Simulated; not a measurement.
YRh2: computed properties

Theory: DFT PBE, scalar-relativistic, plane waves, PAW.

Settings: cutoff 420 eV, Γ-centred mesh 8×8×8 on the computed 6-atom cell, Gaussian smearing of 0.10 eV; no spin polarisation.

The structure is relaxed at this level of theory with its symmetry kept. Whether it is the stable form of this composition wasn't checked.

It takes space group Fd-3m (No. 227, cubic). Conventional cell: a = 7.546 Å, b = 7.546 Å, c = 7.546 Å, α = 90.00°, β = 90.00°, γ = 90.00°. Y (site symmetry -43m) has 12 Rh at 3.13 Å and 4 Y at 3.27 Å as nearest neighbours. Around Rh (site symmetry -3m) lie 6 Rh at 2.67 Å.

```json
{
  "Volume per atom": "17.91 Å³",
  "Formation energy from the elements' standard states (uncorrected)": "-0.736 eV/atom",
  "Kohn–Sham band gap": "none (metal)",
  "Density of states at the Fermi level": "3.00 states/eV per cell",
  "Löwdin character within 0.5 eV of the Fermi level": "Rh 4d 74 %, Y 4d 17 %",
  "Bulk modulus": "154 GPa",
  "Its pressure derivative": "4.6",
  "Bader charges (e)": "Y (2 in the cell) 1.57, Rh (4 in the cell) -0.78"
}
```

Cost: 9 runs of about 2.3 core-minutes in all, on Arm Neoverse V2 (shared hosts).